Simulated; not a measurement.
Set up this calculation, as the native input.

```yaml
Task: single point
Functional: PBE
Potentials_or_basis: built-in PAW
Cutoff: "420 eV (not typed: the program's choice for these potentials)"
k_mesh: 10 × 10 × 4
Occupations: fermi-dirac, width 0.05 eV
Spin: no spin polarisation
```

Al3Cu:

```
Cu Al
1.0
     2.77841    0.00000    0.00000
     0.00000    2.77841    0.00000
     0.00000    0.00000    7.51340
Cu Al
1 3
Direct
  0.00000 0.00000 0.00000
  0.50000 0.50000 0.77388
  0.50000 0.50000 0.22612
  0.00000 0.00000 0.50000
```

The cell comes from a database or a generator and needn't be the stable form of this composition.

One way to write it, as run:

input.yaml

```yaml
crystal:
  lattice:
    - [2.7784054294, 0.0, 0.0]
    - [0.0, 2.7784054294, 0.0]
    - [0.0, 0.0, 7.51340341]
  atoms:
    - { symbol: Cu, position: [0.0, 0.0, 0.0] }
    - { symbol: Al, position: [0.5, 0.5, 0.77388449] }
    - { symbol: Al, position: [0.5, 0.5, 0.22611551] }
    - { symbol: Al, position: [0.0, 0.0, 0.5] }
hamiltonian:
  xc: pbe
  pseudopotentials: { kind: paw }
kpoints:
  mp_grid: { grid: [10, 10, 4] }
scf:
  occupations: { method: fermi_dirac, width: 0.05 }
output:
  forces: true
  stress: true
  eigenvalues: true
```

Potentials or basis: built-in PAW.

Command:

```sh
$ dft run input.yaml --threads 2 --pin off --max-ram 5120MiB --backend cpu --events-out ev --progress --plain --runs-dir out
```

Results of the run:

```json
{
 "Pressure": "4.0 GPa",
 "Largest force": "0.066 eV/Å",
 "Band gap on the k mesh": "none (metal or under the smearing width)"
}
```

Run time: 1.4 s on 2 threads of Arm Neoverse V2 (shared host), peak memory 0.35 GiB.
